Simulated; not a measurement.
# Co2Ge: an axial (c/a) deformation path

The task here is to estimate one member of a computed series from the others.

Program: an electronic-structure code. Level of theory: DFT PBEsol, scalar-relativistic, plane waves, PAW. These are calculated values, not measurements.

2 further runs of the same task are left out: 2 set aside as unsound or not needed.

## The starting structure

It takes space group P6_3/mmc (No. 194, hexagonal). Conventional cell: a = 3.947 Å, b = 3.947 Å, c = 4.932 Å, α = 90.00°, β = 90.00°, γ = 120.00°. Co (site symmetry -6m2) is surrounded by 5 Ge at 2.28 to 2.47 Å and 6 Co at 2.59 Å. Co (site symmetry -3m) has 8 Co at 2.47 to 2.59 Å and 6 Ge at 2.59 Å as nearest neighbours. Ge (site symmetry -6m2) is surrounded by 11 Co at 2.28 to 2.59 Å.

Coordinates:

```cif
data_structure
_symmetry_space_group_name_H-M 'P6_3/mmc'
_symmetry_Int_Tables_number 194
_cell_length_a 3.9474
_cell_length_b 3.9474
_cell_length_c 4.9315
_cell_angle_alpha 90.000
_cell_angle_beta 90.000
_cell_angle_gamma 120.000
_cell_volume 66.55
loop_
_atom_site_label
_atom_site_type_symbol
_atom_site_symmetry_multiplicity
_atom_site_Wyckoff_symbol
_atom_site_fract_x
_atom_site_fract_y
_atom_site_fract_z
_atom_site_occupancy
Co1 Co 2 d 0.66667 0.33333 0.25000 1
Co2 Co 2 a 0.00000 0.00000 0.50000 1
Ge1 Ge 2 c 0.33333 0.66667 0.25000 1
```

It goes back to an entry of the Materials Project.

It is the result of an earlier relaxation at this level (volume 11.09 Å³/atom; gap on the mesh: none (metal)).

The first run:

input.yaml reads:

```yaml
crystal:
  lattice:
    - [3.9474182888, 0.0, 0.0]
    - [-1.9737091444, 3.4185645174, 0.0]
    - [0.0, 0.0, 4.9315108733]
  atoms:
    - { symbol: Co, position: [0.6666666667, 0.3333333333, 0.25] }
    - { symbol: Co, position: [0.0, 0.0, 0.5] }
    - { symbol: Co, position: [0.0, 0.0, 0.0] }
    - { symbol: Co, position: [0.3333333333, 0.6666666667, 0.75] }
    - { symbol: Ge, position: [0.3333333333, 0.6666666667, 0.25] }
    - { symbol: Ge, position: [0.6666666667, 0.3333333333, 0.75] }
basis:
  ecutwfc: 420
kpoints:
  mp_grid: { grid: [18, 18, 12] }
hamiltonian:
  xc: pbesol
scf:
  occupations: { method: gaussian, width: 0.15 }
output:
  forces: true
  stress: true
  eigenvalues: true
```

Launch:

```
$ dft run input.yaml --threads 1 --pin off --max-ram 2560MiB --backend cpu --events-out ev --progress --plain --runs-dir out
```

Among the steps run: The reference: the undisturbed cell on the scan's mesh; ρ = 0.850; ρ = 1.200; At ρ = 0.920; Point ρ = 1.100; At ρ = 0.960.

One of the session's tables, all rows but one given; the rest of the session is left out.

```
    ρ  ΔE (meV/atom)  pressure (GPa)
0.850          217.3             5.5
0.920           55.6             0.5
0.960           13.1            -0.3
1.000            0.0             0.1
1.100              ?               ?
1.200          219.7            12.7
```

**Question.** Estimate the row for ρ = 1.100.

Worked estimate for «ΔE (meV/atom)». A straight line through the neighbours (1.000, 0.0) and (1.200, 219.7) gives 0.0 + (219.7 − 0.0) × (1.100 − 1.000) / (1.200 − 1.000) = 109.9; a parabola fitted to 3 rows on both sides gives 50.4.

**Answer.** ΔE (meV/atom): 65.0; pressure (GPa): 4.8. In «ΔE (meV/atom)» the line misses by +44.9 and the parabola by -14.6.

Limits of these values: Spin polarisation is off in the runs that give these values; a magnetic solution could lie lower.

Wall time of the runs with 6 atoms in the input, where recorded: PBEsol single point (6 runs), 24 to 27 s each on one thread of Intel Xeon 6975P-C (Granite Rapids); PBEsol cell relaxation, 2.8 min on one thread of Arm Neoverse N1. Each time covers all that its run computed. The hosts were shared with other jobs. The program was a development build.
